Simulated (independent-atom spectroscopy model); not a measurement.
Peak areas are calculated for a homogeneous solid (computed cross sections, dipole angular factors, TPP-2M paths, tabulated binding energies of the elements, no chemical shifts). The TPP-2M gap parameter is set to 0, which shortens the paths if the solid is an insulator. Listed are full shells bound by more than 14 eV, with kinetic energy above 150 eV and area above 1 % of the strongest (a doublet is listed only if both partners pass the cuts on binding and kinetic energy, and then whole if its stronger partner passes 1 %); Auger lines and the 2s levels of N, O and F are left out, and shallow levels are bands in real solids. Conditions: photon energy 1253.6 eV, 90° between source and analyser; density 2.47 g/cm³.

Question: Which composition gives this spectrum?

```
binding energy (eV)  relative intensity
               54.7                 1.2
               99.2                 9.8
               99.8                 5.0
              149.7                16.7
              532.0               100.0
```

In this model the signal per atom, relative to the largest, is 0.0307 for the peak at 54.7, 0.418 for the peak at 149.7, 1.00 for the peak at 532.0.

A. Li₈SiO₆
B. Li₂Si₂O₅
C. Li₃SiO₄
D. Li₆Si₂O₇

Answer: B. Assignments: 54.7 Li 1s, 99.2 Si 2p3/2, 99.8 Si 2p1/2, 149.7 Si 2s, 532.0 O 1s. Intensity over signal per atom gives Li 1.2/0.0307 ≈ 40, Si 16.7/0.418 ≈ 40, O 100.0/1.00 ≈ 100, in the ratio 2 : 2 : 5.
